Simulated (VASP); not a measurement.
The system is SrHI.

```
I Sr H
1.0
     4.37100    0.00000    0.00000
     0.00000    4.37100    0.00000
     0.00000    0.00000    8.45000
I Sr H
2 2 2
Direct
  0.50000 0.00000 0.30000
  0.00000 0.50000 0.70000
  0.50000 0.00000 0.80000
  0.00000 0.50000 0.20000
  0.50000 0.50000 0.00000
  0.00000 0.00000 0.00000
```

Base run:

```yaml
Program: VASP 6.6.1
Functional: PBEsol
Potentials_or_basis: VASP PAW PBE potentials, release 64 (I, Sr_sv, H)
Cutoff: 520 eV
k_mesh: 6 × 6 × 4
Occupations: gaussian, width 0.02 eV
Spin: no spin polarisation
```

Its results: band gap on the k mesh 2.08 eV, direct.

**Question.** After a change of settings the same cell gave: band gap on the k mesh 2.02 eV, direct. Which change was it?
A. functional from PBEsol to LDA; potentials or basis from VASP PAW PBE potentials, release 64 (I, Sr_sv, H) to VASP PAW LDA potentials, release 64 (I, Sr_sv, H)
B. functional from PBEsol to r2SCAN
C. functional from PBEsol to TB-mBJ

**Answer.** A.

Caveats: spin-orbit coupling is left out, which moves the levels of the heavy elements.

Wall time of the runs with 6 atoms in the input: PBEsol band structure, 69 s; LDA band structure, 72 s; TB-mBJ band structure, 2.9 min; r2SCAN band structure, 4 min. They ran on 2 MPI ranks of Intel Xeon 6975P-C (Granite Rapids). This isn't a like-for-like benchmark. The hosts were shared, so the times are rough.
